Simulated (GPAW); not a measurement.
Crystal: InTe.

```
CELL_PARAMETERS angstrom
0.00000 3.08000 3.08000
3.08000 0.00000 3.08000
3.08000 3.08000 0.00000
ATOMIC_POSITIONS crystal
Te 0.50000 0.50000 0.50000
In 0.00000 0.00000 0.00000
```

* Program: GPAW 26.7.0
* Task: relaxation of cell and atoms
* Functional: BLYP
* Dispersion: D3(BJ)
* Potentials or basis: PAW data sets generated in the run's folder for this functional
* Cutoff: 600 eV
* Basis: pw
* k mesh: 8 × 8 × 8
* Occupations: fermi-dirac, width 0.05 eV
* Spin: no spin polarisation

At the start: pressure 1.2 GPa; volume 29.22 Å³/atom.

Task: Where does the relaxation end?

Result: Over 3 steps the energy falls by 3.0 meV/atom and the volume is 29.98 Å³/atom (+2.6 %); space group Fm-3m (No. 225, to 0.05 Å).

The path:
```
step  energy change (eV)  largest force (eV/Å)  pressure (GPa)  volume (Å³)
   1              0.0000                0.0000            1.24        58.44
   2             -0.0020                0.0000            1.00        58.72
   3             -0.0061                0.0000            0.03        59.96
```

Final structure:
```
CELL_PARAMETERS angstrom
0.00000 3.10650 3.10650
3.10650 0.00000 3.10650
3.10650 3.10650 0.00000
ATOMIC_POSITIONS crystal
Te 0.50000 0.50000 0.50000
In 0.00000 0.00000 0.00000
```

Caveat: the real-space grid changes only in steps as the cell moves; pairwise dispersion overbinds metals, which lowers pressure and volume.

Cost: the BLYP+D3(BJ) cell relaxation behind this (2 atoms in its input) took 47 s of wall time on one thread of Arm Neoverse V1. The host was shared with other jobs, which can slow a run.
